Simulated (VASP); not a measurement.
# BaBiClO2 (I4mm) in VASP: settings compared, part 2 of 2

VASP 6.6.1. Earlier steps stand in the parts before.

## Step 4: Single point, RPBE

This run uses another cell than the first one, of 20.44 Å³/atom, 0.882 times its volume.

The input, INCAR:

```
SYSTEM = BaBiClO2
  ALGO = Fast
  EDIFF = 1E-7
  ENCUT = 520
  GGA = RP
  ISIF = 2
  ISMEAR = 0
  LASPH = .TRUE.
  LCHARG = .TRUE.
  LELF = .TRUE.
  LREAL = .FALSE.
  LVHAR = .TRUE.
  LWAVE = .FALSE.
  NBANDS = 30
  NELM = 100
  PREC = Accurate
  SIGMA = 0.1
```

The input, KPOINTS:

```
k-points
0
G
  6 6 6
  0 0 0
```

The input, POSCAR:

```
BaBiClO2
1.0
   -1.9643025011      1.9643025011      6.6212348602
    1.9643025011     -1.9643025011      6.6212348602
    1.9643025011      1.9643025011     -6.6212348602
Ba Bi Cl O
1 1 1 2
Direct
    0.8623460000      0.8623460000      0.0000000000
    0.1729940000      0.1729940000      0.0000000000
    0.4811670000      0.4811670000      0.0000000000
    0.7417460000      0.2417460000      0.5000000000
    0.2417460000      0.7417460000      0.5000000000
```

Potentials or basis: VASP PAW PBE potentials, release 64 (Ba_sv, Bi_d, Cl, O).

The run is started by

```bash
cat potpaw_PBE.64/Ba_sv/POTCAR potpaw_PBE.64/Bi_d/POTCAR potpaw_PBE.64/Cl/POTCAR potpaw_PBE.64/O/POTCAR > POTCAR
mpirun -np 1 vasp_std > vasp.out
```

OUTCAR:

```text
SYSTEM = BaBiClO2
   EDIFF = 1E-7
   ENCUT = 520
   GGA = RP
   ISIF = 2
   ISMEAR = 0
   LASPH = .TRUE.
   LREAL = .FALSE.
   NELM = 100
   PREC = Accurate

 ion  position               nearest neighbor table
   1  0.862  0.862  0.000-   4 2.53   5 2.53   4 2.53   5 2.53   3 3.19   3 3.19   3 3.19   3 3.19
                             2 3.74   2 3.74   2 3.74   2 3.74   2 4.11
   2  0.173  0.173  0.000-   4 2.17   5 2.17   4 2.17   5 2.17   1 3.74   1 3.74   1 3.74   1 3.74
                             1 4.11
   3  0.481  0.481  0.000-   1 3.19   1 3.19   1 3.19   1 3.19
   4  0.742  0.242  0.500-   2 2.17   2 2.17   1 2.53   1 2.53
   5  0.242  0.742  0.500-   2 2.17   2 2.17   1 2.53   1 2.53

  LATTYP: Found a body centered tetragonal cell.
 ALAT       =     3.9286050022
 C/A-ratio  =     3.3707816675

  Lattice vectors:

 A1 = (  -1.9643025011,   1.9643025011,   6.6212348602)
 A2 = (   1.9643025011,  -1.9643025011,   6.6212348602)
 A3 = (   1.9643025011,   1.9643025011,  -6.6212348602)

Analysis of symmetry for initial positions (statically):
=====================================================================
 Subroutine PRICEL returns:
 Original cell was already a primitive cell.

 Routine SETGRP: Setting up the symmetry group for a
 body centered tetragonal supercell.

 Subroutine GETGRP returns: Found  8 space group operations
 (whereof  8 operations were pure point group operations)
 out of a pool of 16 trial point group operations.

The static configuration has the point symmetry C_4v.

Analysis of symmetry for dynamics (positions and initial velocities):
=====================================================================
 Subroutine PRICEL returns:
 Original cell was already a primitive cell.

 Routine SETGRP: Setting up the symmetry group for a
 body centered tetragonal supercell.

 Subroutine GETGRP returns: Found  8 space group operations
 (whereof  8 operations were pure point group operations)
 out of a pool of 16 trial point group operations.

The dynamic configuration has the point symmetry C_4v.

 Subroutine INISYM returns: Found  8 space group operations
[... 127 lines left out ...]
   LORBIT       =      0    0 simple, 1 ext, 2 COOP (PROOUT), +10 PAW based schemes
   GGA     = RP    functional components
   LHFCALC =     F    Hartree Fock is set to
   AEXX    =    0.0000 exact exchange contribution
   IVDW    =     0    specifies the selected vdW correction
   LEPSILON=     F    determine dielectric tensor
   LRPA    =     F    only Hartree local field effects (RPA)
 non-spin polarized calculation
 RMM-DIIS sequential band-by-band and
 Gauss-broadening in eV      SIGMA  =   0.10
  energy-cutoff  :      520.00
  volume of cell :      102.19
 maximum number of plane-waves:      2793
 NGX is ok and might be reduce to    54
   NGX = 27   NGY = 27   NGZ = 27

 number of electron      43.9999999 magnetization

 Free energy of the ion-electron system (eV)
  ---------------------------------------------------
  ext. energy  EPLUGINS =         0.00000000
  ---------------------------------------------------
  free energy    TOTEN  =       -24.92445994 eV

  energy without entropy =      -24.92445994  energy(sigma->0) =      -24.92445994

 E-fermi :   3.7404     XC(G=0):  -9.4129

 val. band max:        3.2853161038   @ k =  -0.1667   0.1667   0.1667
 cond. band min:       5.5100992406   @ k =   0.5000   0.5000   0.5000
 fundamental gap:      2.2247831368
 Fermi energy:         3.7403768976

 k-point     1 :       0.0000    0.0000    0.0000
  band No.  band energies     occupation
      1     -21.7983      2.00000
      2     -18.6584      2.00000
      3     -18.4666      2.00000
      4     -18.4139      2.00000
      5     -18.4139      2.00000
      6     -18.2472      2.00000
[... 781 lines left out ...]
     29      11.1873      0.00000
     30      12.6729      0.00000

 [... further k-points ...]

------------------------ aborting loop because EDIFF is reached ----------------------------------------

  FORCE on cell =-STRESS in cart. coord.  units (eV):
  Direction    XX          YY          ZZ          XY          YZ          ZX
  --------------------------------------------------------------------------------------
  -------------------------------------------------------------------------------------
  Total        9.1878831      9.1878831      6.9924705      0.0000000      0.0000000      0.0000000
  in kB      144.0490243    144.0490243    109.6290131      0.0000000      0.0000000      0.0000000
  external PRESSURE =     132.5756872 kB  Pullay stress =       0.0000000 kB

 VOLUME and BASIS-vectors are now :
 -----------------------------------------------------------------------------
  energy-cutoff  :      520.00
  volume of cell :      102.19
      direct lattice vectors                 reciprocal lattice vectors
    -1.964302501  1.964302501  6.621234860     0.000000000  0.254543279  0.075514615
     1.964302501 -1.964302501  6.621234860     0.254543279  0.000000000  0.075514615
     1.964302501  1.964302501 -6.621234860     0.254543279  0.254543279  0.000000000

 POSITION                                       TOTAL-FORCE (eV/Angst)
 -----------------------------------------------------------------------------------
      0.00000      0.00000     11.41959        -0.000000     -0.000000      1.394786
      0.00000      0.00000      2.29087         0.000000      0.000000     -2.182715
      0.00000      0.00000      6.37184        -0.000000     -0.000000      0.352210
     -0.00000      1.96430      3.20131         0.000000     -0.000000      0.217860
      1.96430     -0.00000      3.20131        -0.000000      0.000000      0.217860
 -----------------------------------------------------------------------------------
    total drift:                               -0.000000     -0.000000      0.001079

  FREE ENERGIE OF THE ION-ELECTRON SYSTEM (eV)
  ---------------------------------------------------
  free  energy   TOTEN  =       -24.9244599359 eV

  energy  without entropy=      -24.9244599359  energy(sigma->0) =      -24.92445994
```

OSZICAR:

```text
N       E                     dE             d eps       ncg     rms          rms(c)
DAV:   1     0.460282960495E+03    0.46028E+03   -0.21841E+04  1800   0.152E+03
DAV:   2     0.231036979489E+02   -0.43718E+03   -0.41513E+03  1982   0.401E+02
DAV:   3    -0.281618927796E+02   -0.51266E+02   -0.50423E+02  2194   0.147E+02
[... 41 lines left out ...]
RMM:  45    -0.249244594328E+02   -0.18106E-06   -0.17505E-06  1104   0.217E-03    0.126E-02
RMM:  46    -0.249244596141E+02   -0.18132E-06   -0.21060E-06  1034   0.197E-03    0.125E-02
RMM:  47    -0.249244597479E+02   -0.13381E-06   -0.19438E-06  1142   0.194E-03    0.126E-02
RMM:  48    -0.249244598446E+02   -0.96682E-07   -0.15006E-06  1349   0.184E-03    0.126E-02
RMM:  49    -0.249244599359E+02   -0.91348E-07   -0.98513E-07  1004   0.161E-03
   1 F= -.24924460E+02 E0= -.24924460E+02  d E =-.255356E-11
```

Run time: 21 min. Hardware: 1 thread of Intel Xeon Platinum 8488C (Sapphire Rapids), shared host; peak memory 0.47 GiB.

What came out:

- Free energy: -24.9245 eV
- Pressure: 13.3 GPa
- Largest force: 2.183 eV/Å
- Band gap on the k mesh: 2.22 eV, indirect (least direct gap 2.86 eV)

Forces in eV/Å, atoms in the order of the input:
```
Ba   0.000  0.000  1.395
Bi   0.000  0.000 -2.183
Cl   0.000  0.000  0.352
O    0.000  0.000  0.218
O    0.000  0.000  0.218
```

Caveat: the PAW data sets were made with another functional, which shifts forces and pressure a little; spin-orbit coupling is left out, which as a rule narrows the gap of such compounds by several tenths of an eV. A k mesh can miss the band edges.

## Step 5: Summary

```tsv
level	cell	k mesh	mesh quality	gap on the mesh (eV)	pressure (GPa)	largest force (eV/Å)
PBE	I4mm, 23.17 Å³/atom	6 × 6 × 6	not flagged	1.56	-0.3	0.05
PBE	I4mm, 23.17 Å³/atom	2 × 2 × 2, shifted	coarse	3.31	-0.2	0.27
RPBE	I4mm, 20.44 Å³/atom	6 × 6 × 6	not flagged	2.22	13.3	2.18
```

Alike in all rows: task single point; potentials or basis VASP PAW PBE potentials, release 64 (Ba_sv, Bi_d, Cl, O); no spin polarisation; cutoff (eV) 520; smearing gaussian 0.1 eV.

Caveats: some runs use coarse meshes; spin-orbit coupling is left out, which as a rule narrows the gap of such compounds by several tenths of an eV; the PAW data sets were made with another functional, which shifts forces and pressure a little (some runs).

Absolute energies hang on the potentials; compare differences alone.
